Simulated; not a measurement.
## ScCuS2: computed properties

The calculation used DFT r2SCAN, scalar-relativistic, plane waves, PAW.

Plane waves to 500 eV, a k mesh through Γ of 9×9×6 on the computed 4-atom cell and Gaussian smearing (0.02 eV); no spin polarisation.

The structure is relaxed at this level of theory with its symmetry kept. Whether it is the stable form of this composition wasn't checked.

```
Sc Cu S
1.0
     3.73375    0.00000    0.00000
    -1.86688    3.23352    0.00000
     0.00000    0.00000    5.99787
Sc Cu S
1 1 2
Direct
  0.00000 0.00000 0.00228
  0.33333 0.66667 0.40121
  0.33333 0.66667 0.77796
  0.66667 0.33333 0.26135
```

```
Space group                                                                                                                                 : P3m1 (No. 156)
Volume per atom                                                                                                                             : 122.2 bohr³
Generalised Kohn–Sham band gap                                                                                                              : 1.08 eV, indirect from Γ to L
Löwdin character of the top 1 eV of the valence band                                                                                        : Cu 3d 51 %, S 3p 39 %
Löwdin character of the lowest 1 eV of the conduction band                                                                                  : Sc 3d 81 %, S 3p 8 %, unprojected 4 %
Electron masses at the edge by Cartesian direction of the standard setting (m_e; degenerate bands sorted by energy; no spin-orbit coupling) : x: 0.50; y: 1.5; z: 0.81
Hole masses at the edge by Cartesian direction of the standard setting (m_e; degenerate bands sorted by energy; no spin-orbit coupling)     : x: 0.58, 0.36; y: 0.58, 0.36; z: 0.93, 0.93
Bulk modulus                                                                                                                                : 91 GPa
Its pressure derivative                                                                                                                     : 4.6
Bader charges (e)                                                                                                                           : Sc (1 in the cell) 1.84, Cu (1 in the cell) 0.55, S (1 in the cell) -1.19, S (1 in the cell) -1.20
```

A ferromagnetic start lost its moments in a first run, so spin was left out; other magnetic orders weren't tried.

Cost: 8 runs of about 15 core-minutes in all, on Arm Neoverse V2 (shared hosts).